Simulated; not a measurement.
NiBr2 (R-3m)

Computed with an electronic-structure code (plane waves, PAW): PBE+U, U_eff = 6.0 eV (Dudarev form) on Ni d, fully localised double counting, collinear spin, scalar-relativistic, 420 eV, PAW set soft_2, 6×6×3 mesh, Gaussian smearing of 0.05 eV.

```yaml
crystal:
  lattice:
    - [1.85750, 1.07243, 6.10000]
    - [-1.85750, 1.07243, 6.10000]
    - [0.00000, -4.28972, 12.20000]
  atoms:
    - { symbol: Ni, position: [0.00000, 0.00000, 0.00000] }
    - { symbol: Br, position: [0.25500, 0.25500, 0.12750] }
    - { symbol: Br, position: [0.74500, 0.74500, 0.37250] }
    - { symbol: Ni, position: [0.00000, 0.00000, 0.50000] }
    - { symbol: Br, position: [0.25500, 0.25500, 0.62750] }
    - { symbol: Br, position: [0.74500, 0.74500, 0.87250] }
```

The structure is that of a cell as deposited in COD, unrelaxed. The cell shown is twice the primitive one, so that more magnetic patterns fit.

Cell and atoms stay fixed. Atoms count from 1 in the text and from 0 in parts of the program's output.

Two runs on this cell converged from different starts. The ends of their outputs, energies left out (λ are the eigenvalues of a shell's occupation matrix):

Run A:

```
Magnetization: 0.0000 μB (32.0000 up, 32.0000 down)
Absolute magnetization: 3.8223 μB (∫|ρ↑−ρ↓|, with the PAW one-centre terms)
Per-site moments (μB) at R_I (Å): [(1.64421, 1.06417), (0.02824, 1.06417), (0.01636, 1.06417), (-1.73124, 1.06417), (0.01636, 1.06417), (0.02824, 1.06417)]
Fermi energy:    5.688339 eV
--- Forces (eV/Å), atoms counted from 1 ---
  atom   1  Ni     0.00000000     0.00000000     0.00000000
  atom   2  Br     0.00000000    -0.06233140     0.03003649
  atom   3  Br     0.00000000     0.43409787     0.47313546
  atom   4  Ni     0.00000000     0.00000000     0.00000000
  atom   5  Br     0.00000000    -0.43409787    -0.47313546
  atom   6  Br     0.00000000     0.06233140    -0.03003649
--- Stress (GPa, compression-positive) ---
        3.784914       0.000000       0.000000
        0.000000       1.587476       1.581183
        0.000000       1.581332       3.317066
  P = ⅓ Tr σ = 2.8965 GPa (28.965 kbar)
--- Löwdin populations: 6 sites ---
  site symbol       q [e]    m [muB]
     0     Ni     17.0290     1.6050
     1     Br      7.3830     0.0445
     2     Br      7.4537     0.0231
     3     Ni     16.9275    -1.7362
     4     Br      7.4537     0.0231
     5     Br      7.3830     0.0445
--- Occupation matrices: 2 shells (run DFT+U table (all-electron-ortho-atomic); ε = 1.13e-2) ---
  Ni0 d_3D up     Tr n = 4.9911  λ = 0.998 0.998 0.998 0.998 0.998
  Ni0 d_3D dn     Tr n = 3.3738  λ = 0.187 0.198 0.996 0.996 0.997
  Ni3 d_3D up     Tr n = 3.2630  λ = 0.024 0.248 0.997 0.997 0.997
  Ni3 d_3D dn     Tr n = 4.9924  λ = 0.998 0.998 0.998 0.999 0.999
```

Run B:

```
Magnetization: 0.0000 μB (32.0000 up, 32.0000 down)
Absolute magnetization: 3.8004 μB (∫|ρ↑−ρ↓|, with the PAW one-centre terms)
Per-site moments (μB) at R_I (Å): [(1.64412, 1.06417), (0.04331, 1.06417), (-0.04331, 1.06417), (-1.64412, 1.06417), (-0.04331, 1.06417), (0.04331, 1.06417)]
Fermi energy:    5.849263 eV
--- Forces (eV/Å), atoms counted from 1 ---
  atom   1  Ni     0.00000000     0.00000000     0.00000000
  atom   2  Br     0.00000856    -0.00051700     0.01911229
  atom   3  Br    -0.00000856     0.00051700    -0.01911229
  atom   4  Ni     0.00000000     0.00000000     0.00000000
  atom   5  Br     0.00000856    -0.00051700     0.01911229
  atom   6  Br    -0.00000856     0.00051700    -0.01911229
--- Stress (GPa, compression-positive) ---
        0.974226      -0.000005       0.000007
       -0.000001       0.987342       0.000227
        0.000032       0.000221       1.776440
  P = ⅓ Tr σ = 1.2460 GPa (12.460 kbar)
--- Löwdin populations: 6 sites ---
  site symbol       q [e]    m [muB]
     0     Ni     17.0283     1.6056
     1     Br      7.3968     0.0673
     2     Br      7.3968    -0.0673
     3     Ni     17.0283    -1.6056
     4     Br      7.3968    -0.0673
     5     Br      7.3968     0.0673
--- Occupation matrices: 2 shells (run DFT+U table (all-electron-ortho-atomic); ε = 1.02e-2) ---
  Ni0 d_3D up     Tr n = 4.9909  λ = 0.998 0.998 0.998 0.998 0.998
  Ni0 d_3D dn     Tr n = 3.3734  λ = 0.191 0.193 0.996 0.996 0.997
  Ni3 d_3D up     Tr n = 3.3734  λ = 0.191 0.193 0.996 0.996 0.997
  Ni3 d_3D dn     Tr n = 4.9909  λ = 0.998 0.998 0.998 0.998 0.998
```

Which run lies higher in energy, by how much, and why?

Run A, by 114.7 meV/atom. Run A has 8 d electrons in filled orbitals, 2 of them unpaired, the high-spin filling, a gap of 1.44 eV; run B has 8 d electrons in filled orbitals, 2 of them unpaired, the high-spin filling, a gap of 2.36 eV. Run A kept 4 symmetry operations, run B 2. Both fill the same number of orbitals in each spin with the same magnetic order, so they differ in which orbitals are filled. With J = 0 the Hubbard energy is (U/2) Σ λ(1 − λ), a penalty on fractional natural occupations. The sums Σ λ(1 − λ) over the cell's shells are 0.66 for run B and 0.56 for run A, which at U/2 = 3.00 eV give 1.98 and 1.67 eV per cell. Of the difference of 0.69 eV per cell, the Hubbard term gives -0.31 eV and all other terms 1.00 eV, so the other terms decide the order against the Hubbard term. The other terms are taken on each state's own density, so they aren't the result of a run without U.

Every start opposed the Ni moments, so their parallel order wasn't tried.

In the lower state the fixed cell carries a pressure of 1.2 GPa (the cell is smaller than this level of theory would relax to); relaxing would change energies and could change the order of close states.

Run A started from: random orbitals: single harmonics, high spin, moments Ni1 2.00; Ni4 -2.00 μB, occupations held until the density converged. Run B started from: random orbitals: random mixtures, high spin, moments Ni1 2.00; Ni4 -2.00 μB, occupations held for 12 iterations. At this level the cell was started in 11 ways. Run B holds the lowest state found for this cell, which doesn't make it the ground state. U is one value of a scan, not fitted to this compound, so the states needn't resemble the real material's. A gap on the mesh alone may shrink between mesh points.

Timing: 11 timed runs behind this (inputs of 6 atoms) took 6.3 to 90 s of wall time each (median 36 s), on 4 threads of Arm Neoverse V2. Launch command: `dft run input.yaml --threads 4 --pin off --max-ram 6144MiB --backend cpu --events-out ev --progress --plain --runs-dir out`. The hosts were shared, so the times are rough. The program was a development build.
